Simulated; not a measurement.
# Ta$_{2}$O$_{5}$: moving Ta off its site

Ta$_{2}$O$_{5}$, Cmmm, a = 3.838 Å, b = 13.034 Å, c = 3.858 Å. The structure is a Materials Project entry; whether it is the stable form wasn't checked. The program: r2SCAN, PAW, 500 eV, Γ-centred 6×6×4 mesh on 7 atoms, Gaussian smearing 0.05 eV; no spin polarisation.

```
Ta O
1.0
     3.83777    0.00000   -0.03034
     0.00000    3.85791    0.00000
    -1.86878    0.00000    6.53215
Ta O
2 5
Direct
  0.64567 0.00000 0.79142
  0.35433 0.00000 0.20858
  0.64929 0.50000 0.79890
  0.35071 0.50000 0.20110
  0.18506 0.00000 0.87023
  0.81494 0.00000 0.12977
  0.50000 0.00000 0.50000
```

Atom 1 (Ta) moves by x along the unit vector (1.000, 0.000, 0.000), with its periodic images; all else is held. y is the free energy of the cell over the start, F the force along the path summed over the moved atoms.

```tsv
x (Å)	y (meV)	F (eV/Å)
-0.450	?	?
-0.360	1328.1	11.18
-0.270	572.8	5.98
-0.180	194.0	2.73
-0.090	38.3	0.93
0.000	0.0	0.00
0.180	195.5	-2.76
0.270	578.9	-6.06
0.360	1345.5	-11.36
0.450	2702.1	-19.29
```

Question: Fit y = c2 x² + c3 x³ + c4 x⁴ to the energies of the other rows, give the force constant, and predict energy and force of the missing row.

Answer: Least squares on the rows shown. y = 4875.8 x² + 115.78 x³ + 41651 x⁴. The force constant is 2 c2 = 9.75 eV/Å² (for all images moving together, not for a lone atom). The force −dy/dx at the missing row is 19.50 eV/Å (computed 18.93). At x = -0.450 the fit asked for gives 2684.8 meV. The run gave 2661.0 meV, so the fit is 23.8 meV too high, a small miss on the scale of the series.

Spin–orbit coupling is left out, which can shift energies with elements as heavy as these.

Timing: 10 of the runs behind this (r2SCAN single point; inputs of 7 atoms) needed 9.2 to 33 s of wall time each (median 22 s), on 2 threads of Intel Xeon 6975P-C (Granite Rapids) or Intel Xeon Platinum 8259CL (Skylake/Cascade Lake). Launch command: `dft run input.yaml --threads 2 --pin off --max-ram 5120MiB --backend cpu --events-out ev --progress --plain --runs-dir out`. The hosts were shared, so the times are rough. The program was a development build.
